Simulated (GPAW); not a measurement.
Crystal: SiC.

```
Si C
1.0
     3.07569    0.00000    0.00000
    -1.53785    2.66363    0.00000
     0.00000    0.00000   10.07065
Si C
4 4
Cartesian
  0.0000 0.0000 1.8922
  0.0000 0.0000 6.9275
  0.0000 1.7758 4.4094
  1.5378 0.8879 9.4447
  0.0000 0.0000 0.0046
  0.0000 0.0000 5.0400
  0.0000 1.7758 2.5157
  1.5378 0.8879 7.5510
```

The cell is a database's computed one.

* Program: GPAW 26.7.0
* Task: relaxation of cell and atoms
* Functional: OLYP
* Potentials or basis: PAW data sets generated in the run's folder for this functional
* Cutoff: 800 eV
* Basis: pw
* k mesh: 6 × 6 × 2
* Occupations: fermi-dirac, width 0.05 eV
* Spin: no spin polarisation

At the start: pressure 3.8 GPa; volume 10.31 Å³/atom.

Task: How do energy, volume and symmetry change on relaxing?

Result: Over 5 steps the energy falls by 2.4 meV/atom and the volume is 10.49 Å³/atom (+1.7 %); space group P6_3mc (No. 186, to 0.05 Å).

Step by step:
| step | energy change (eV) | largest force (eV/Å) | pressure (GPa) | volume (Å³) |
| --- | --- | --- | --- | --- |
| 1 | 0.0000 | 0.0175 | 3.84 | 82.50 |
| 2 | -0.0027 | 0.0085 | 3.53 | 82.61 |
| 3 | -0.0191 | 0.0431 | 0.11 | 83.90 |
| 4 | -0.0193 | 0.0217 | 0.02 | 83.93 |
| 5 | -0.0193 | 0.0029 | -0.01 | 83.94 |

Final structure:
```
CELL_PARAMETERS angstrom
3.09432 0.00000 0.00000
-1.54716 2.67976 0.00000
0.00000 0.00000 10.12354
ATOMIC_POSITIONS crystal
Si 0.00000 0.00000 0.18795
Si 0.00000 0.00000 0.68795
Si 0.33333 0.66667 0.43786
Si 0.66667 0.33333 0.93786
C 0.00000 0.00000 0.00039
C 0.00000 0.00000 0.50039
C 0.33333 0.66667 0.24980
C 0.66667 0.33333 0.74980
```

Caveat: the k mesh is coarse; the real-space grid changes only in steps as the cell moves.

Time and hardware: the OLYP cell relaxation behind this (8 atoms in its input) took 3.1 min of wall time on one thread of Arm Neoverse V1. The host was shared with other jobs.
